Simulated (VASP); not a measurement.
ZrPbO3:

```
Pb Zr O
1.0
     4.20893    0.00000    0.00000
     0.00000    4.20893    0.00000
     0.00000    0.00000    4.20893
Pb Zr O
1 1 3
Direct
  0.50000 0.50000 0.50000
  0.00000 0.00000 0.00000
  0.00000 0.50000 0.00000
  0.00000 0.00000 0.50000
  0.50000 0.00000 0.00000
```

The cell is a database's computed one.

```yaml
Program: VASP 6.6.1
Task: single point
Functional: PBE
Potentials_or_basis: VASP PAW PBE potentials, release 64 (Pb_d, Zr_sv, O)
Cutoff: 900 eV
k_mesh: 9 × 9 × 9
Occupations: gaussian, width 0.05 eV
Spin: no spin polarisation
```

On this cell: pressure -2.2 GPa; largest force zero by symmetry; band gap on the k mesh 2.45 eV, indirect (least direct gap 2.64 eV).

The same run follows on a disturbed copy (grid = ENCUT=900 k=9x9x9 ISMEAR=0 SIGMA=0.05 PREC=Accurate EDIFF=1e-08 LREAL=False ADDGRID=False LASPH=True; atoms moved at random, drawn with an rms of 0.1 Å):

```
Pb Zr O
1.0
     4.20893    0.00000    0.00000
     0.00000    4.20893    0.00000
     0.00000    0.00000    4.20893
Pb Zr O
1 1 3
Cartesian
  2.0087 2.0258 2.1460
  -0.0016 -0.1228 -0.0063
  0.1179 2.0980 0.0269
  0.1126 -0.0284 2.0559
  2.0751 -0.0439 0.0075
```

Q: What does the disturbed cell give?

A: The energy moves by +13.5 meV/atom; pressure -1.2 GPa; largest force 1.088 eV/Å; band gap on the k mesh 2.40 eV, indirect (least direct gap 2.64 eV).

Forces on the atoms (eV/Å):
```
Pb  -0.469 -0.206 -0.080
Zr  -0.369  0.852 -0.131
O   -0.098 -0.980 -0.256
O   -0.106  0.159  0.725
O    1.042  0.174 -0.258
```

Stress tensor (GPa, compression positive):
```
-1.46  0.06 -0.20
 0.06 -0.13  0.07
-0.20  0.07 -1.96
```

Caveats: spin-orbit coupling is left out, which as a rule narrows the gap of such compounds by several tenths of an eV; an odd mesh through Γ misses points on the zone boundary, where band edges often lie.

Time and hardware: of two timed runs behind this (PBE single point; inputs of 5 atoms), the shorter took 2.4 min of wall time and the longer 20 min, on one MPI rank of AMD EPYC 9R45 (Zen 5). Launch command: `mpirun -np 1 vasp_std > vasp.out`. The hosts were shared with other jobs, which can slow a run.
